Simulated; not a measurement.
## AlGaN2: the effect of functional

AlGaN2:

```
Ga Al N
1.0
     3.20697    0.00000    0.00000
    -1.60349    2.77732    0.00000
     0.00000    0.00000    5.19686
Ga Al N
1 1 2
Direct
  0.66667 0.33333 0.49717
  0.00000 0.00000 0.99926
  0.00000 0.00000 0.62816
  0.66667 0.33333 0.11180
```

The cell comes from a database or a generator and needn't be the stable form of this composition.

The cell isn't the ideal one: volume scaled by 1.06.

Alike in all runs:

```yaml
Program: an electronic-structure code
Task: single point
Potentials_or_basis: built-in PAW
k_mesh: 10 × 10 × 5
Occupations: fermi-dirac, width 0.05 eV
Spin: no spin polarisation
```

| functional | cutoff | gap on the mesh (eV) | pressure (GPa) | largest force (eV/Å) |
| --- | --- | --- | --- | --- |
| r2SCAN | 500 eV (not typed: the program's choice for these potentials) | 2.93 | -10.9 | 0.08 |
| LDA | 420 eV (not typed: the program's choice for these potentials) | ? | ? | ? |
| PBEsol | 420 eV (not typed: the program's choice for these potentials) | 2.40 | -10.0 | 0.13 |

Question: What does the run with functional LDA give?

Answer: gap on the mesh 2.47 eV; pressure -14.6 GPa; largest force 0.17 eV/Å.

Caveats: odd divisions of the mesh miss points on the zone boundary, where band edges often lie, so the gap on the mesh can be too wide; the PAW data sets come from PBE, with cores solved anew for the run's functional, which leaves a small shift of forces and pressure.

Wall time of the runs with 4 atoms in the input: PBEsol single point, 2.6 s; LDA single point, 3.8 s; r2SCAN single point, 5.8 s. They ran on one thread of Intel Xeon at 2.3 GHz. Launch command: `dft run input.yaml --threads 1 --pin off --max-ram 3584MiB --backend cpu --events-out ev --progress --plain --runs-dir out`. The times give a sense of scale, and aren't a controlled comparison. The hosts were shared with other jobs. The program was a development build.
